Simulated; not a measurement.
A crystal relaxed with r2SCAN+rVV10 in a plane-wave code has space group C2/m (No. 12) and a = 11.911 Å, b = 6.747 Å, c = 6.958 Å, β = 125.7°.

```tsv
atom	site	x	y	z
Xx	4i	0.6599	0.0000	0.0873
Cl	4g	0.0000	0.2586	0.0000
Cl	4i	0.1934	0.5000	0.8187
Cl	4i	0.8235	0.0000	0.4501
```

The r2SCAN gap is indirect, 4.74 eV (k = (0.083, 0.083, 0.115) to Γ), below the direct gap of 4.76 eV at Γ. Least and direct gap differ so little that the kind isn't settled. With HSE06 the valence top lies at k = (0.083, 0.083, 0.115) and the conduction bottom at Γ, 5.617 eV higher; the smallest vertical gap, at Γ, is 5.624 eV. Least and direct gap differ so little that the kind isn't settled. With PBE0 the valence top lies at k = (0.083, 0.083, 0.115) and the conduction bottom at Γ, 6.36 eV higher; the smallest vertical gap, at Γ, is 6.37 eV. Least and direct gap differ so little that the kind isn't settled. Meshes: r2SCAN 6×6×6, HSE06 4×4×4, PBE0 4×4×4. r2SCAN's ε∞ is 2.7, 2.5 and 2.8 along x, y and z.

Task: Which element is Xx?
A. B
B. Ga
C. Al
D. In

Result: B. Xx is Ga: an 8-atom cell of GaCl3 started from a crystallographic database. Ga is surrounded by 4 Cl at 2.11–2.30 Å; Cl is surrounded by 2 Ga at 2.30 Å; Cl is surrounded by 1 Ga at 2.13 Å; Cl is surrounded by 1 Ga at 2.11 Å.

No spin polarisation and no zero-point or thermal motion.

Spin-orbit coupling is left out.

Where an edge lies off the special points, it is a point of the mesh or the k point where a search put PBE's edge or least direct gap, reused for the other functionals, whose own edges may lie a little apart.

Coordinates of k points refer to the reciprocal vectors of the primitive cell of the runs.

For a response run the program warns that the ground state's bands aren't all converged, so ε∞ carries an extra error.

Cost: 7 timed runs behind this (inputs of 8 atoms) took 18 s to 1.8 min of wall time each (median 61 s), on 2 threads of AMD EPYC 7R13 (Zen 3), plus one NVIDIA H100 GPU for 3 of the runs. For example: PBE band structure, 18 s on 2 threads; r2SCAN single point, 28 s on 2 threads; HSE06 single point, 88 s on one NVIDIA H100 GPU, with 2 threads; r2SCAN+rVV10 relaxation, 1.8 min on 2 threads. The times give a sense of scale, and aren't a controlled comparison. The hosts were shared, so the times are rough. The program was a development build.
